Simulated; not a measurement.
Crystal: Ac2O3.

```
Ac O
1.0
     4.08000    0.00000    0.00000
    -2.04000    3.53338    0.00000
     0.00000    0.00000    6.30000
Ac O
2 3
Direct
  0.66667 0.33333 0.76500
  0.33333 0.66667 0.23500
  0.66667 0.33333 0.37000
  0.33333 0.66667 0.63000
  0.00000 0.00000 0.00000
```

Base run:

| Item | Value |
| --- | --- |
| Program | unnamed code |
| Functional | PBE |
| Potentials or basis | built-in PAW earlier set |
| Cutoff | 590 eV (not typed: the program's choice for these potentials) |
| k mesh | 8 × 8 × 4 |
| Occupations | fermi-dirac, width 0.05 eV |
| Spin | no spin polarisation |

Its results: band gap on the k mesh 3.43 eV, indirect (least direct gap 3.79 eV); pressure 0.4 GPa; largest force 1.660 eV/Å.

The run is repeated on the same cell with these changes: functional from PBE to LDA; spin from no spin polarisation to spin-orbit coupling, no magnetisation; potential files from those of the base run to others of the same set. What comes out?

Band gap on the k mesh 3.25 eV, indirect (least direct gap 3.50 eV); pressure -7.2 GPa; largest force 1.834 eV/Å.

Several settings changed at once, so the effect can't be laid on one alone.

Caveats: forces of over 1 eV/Å show positions far from the minimum, so gaps and moduli don't describe the material at rest; spin-orbit coupling is left out, which moves the levels of the heavy elements (some runs); the PAW data sets come from PBE, with cores solved anew for the run's functional, which leaves a small shift of forces and pressure (some runs).

A k mesh can miss the band edges.

Timing: of two timed runs behind this (inputs of 5 atoms), the shorter took 9.3 s of wall time and the longer 2.7 min, on 2 threads of Arm Neoverse V2. For example: PBE single point, 9.3 s. Launch command: `dft run input.yaml --threads 2 --pin off --max-ram 5120MiB --backend cpu --events-out ev --progress --plain --runs-dir out`. The hosts were shared, and the program was a development build.
